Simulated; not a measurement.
# Cu3Pt: properties at the relaxed cell

The task here is to estimate one member of a computed series from the others.

Program: an electronic-structure code. Level of theory: DFT PBE, scalar-relativistic, plane waves, PAW. These are calculated values, not measurements.

1 further run of the same task is left out (set aside as unsound or not needed).

### The system as given

Symmetry: Pm-3m, No. 221, cubic system. The conventional cell has a = 3.727 Å, b = 3.727 Å, c = 3.727 Å, α = 90.00°, β = 90.00°, γ = 90.00°. Cu (site symmetry 4/mmm) is surrounded by 8 Cu at 2.64 Å and 4 Pt at 2.64 Å. Pt (site symmetry m-3m) is surrounded by 12 Cu at 2.64 Å.

Coordinates:

```cif
data_structure
_symmetry_space_group_name_H-M 'P 1'
_symmetry_Int_Tables_number 1
_cell_length_a 3.7271
_cell_length_b 3.7271
_cell_length_c 3.7271
_cell_angle_alpha 90.000
_cell_angle_beta 90.000
_cell_angle_gamma 90.000
_cell_volume 51.77
loop_
_atom_site_label
_atom_site_type_symbol
_atom_site_fract_x
_atom_site_fract_y
_atom_site_fract_z
_atom_site_occupancy
Cu1 Cu 0.00000 0.50000 0.50000 1
Cu2 Cu 0.50000 0.00000 0.50000 1
Cu3 Cu 0.50000 0.50000 0.00000 1
Pt1 Pt 0.00000 0.00000 0.00000 1
```

It is the result of an earlier relaxation at this level (volume 12.94 Å³/atom; gap on the mesh: none (metal)).

The first run:

File input.yaml:

```yaml
crystal:
  lattice:
    - [3.727073091, 0.0, 0.0]
    - [0.0, 3.727073091, 0.0]
    - [0.0, 0.0, 3.727073091]
  atoms:
    - { symbol: Cu, position: [0.0, 0.5, 0.5] }
    - { symbol: Cu, position: [0.5, 0.0, 0.5] }
    - { symbol: Cu, position: [0.5, 0.5, 0.0] }
    - { symbol: Pt, position: [0.0, 0.0, 0.0] }
basis:
  ecutwfc: 420
kpoints:
  mp_grid: { grid: [12, 12, 12] }
  band_path:
    path:
      - [[0.0, 0.0, 0.0], [0.0, 0.5, 0.0], [0.5, 0.5, 0.0], [0.0, 0.0, 0.0], [0.5, 0.5, 0.5], [0.0, 0.5, 0.0]]
      - [[0.5, 0.5, 0.5], [0.5, 0.5, 0.0]]
    npoints: 14
hamiltonian:
  xc: pbe
scf:
  occupations: { method: gaussian, width: 0.1 }
  n_extra_bands: 10
output:
  forces: true
  stress: true
  eigenvalues: true
  populations: true
  dos: { projected: true, de: 0.02, nscf_kmesh: { grid: [18, 18, 18] } }
  bader: true
  write_density: true
  write_potential: true
  elf: true
  volumetric_format: npy
```

Command:

```console
$ dft run input.yaml --threads 1 --pin off --max-ram 2560MiB --backend cpu --events-out ev --progress --plain --runs-dir out
```

Steps of the session up to this table: Static run: bands, density of states and charges; Back to the database's cell; The cell scaled to 0.97 of its volume; The cell scaled to 1.03 of its volume; The cell scaled to 0.94 of its volume; The cell scaled to 1.06 of its volume; Point at V/V0 = 0.91; Point at V/V0 = 1.10; Volume × 0.88.

One of the session's tables, all rows but one given; the rest of the session is left out.

It belongs to the step «Equation of state». 

```
volume (Å³/atom)  energy above the lowest point (meV/atom)  pressure (GPa)
          11.390                                     127.6           30.00
          11.778                                      67.0           20.32
          12.167                                         ?               ?
          12.555                                       6.5            5.57
          12.943                                       0.0            0.00
          13.332                                       5.8           -4.63
          13.720                                      21.8           -8.46
          14.238                                      56.1          -12.54
```

**Question.** Estimate the row for volume (Å³/atom) = 12.167.

Worked estimate for «energy above the lowest point (meV/atom)». A straight line through the neighbours (11.778, 67.0) and (12.555, 6.5) gives 67.0 + (6.5 − 67.0) × (12.167 − 11.778) / (12.555 − 11.778) = 36.7; a parabola fitted to 4 rows on both sides gives 27.7.

As computed: energy above the lowest point (meV/atom): 27.9; pressure (GPa): 12.27. In «energy above the lowest point (meV/atom)» the line misses by +8.8 and the parabola by -0.2.

Wall-clock times with 4 atoms in the input, where recorded: PBE single point (9 runs), 4.3 to 45 s each on one thread (processor not recorded); PBE cell relaxation, 19 s on one thread of AMD EPYC 9R45 (Zen 5). Each time covers all that its run computed. Some hosts were shared, so the times are rough. The program was a development build.
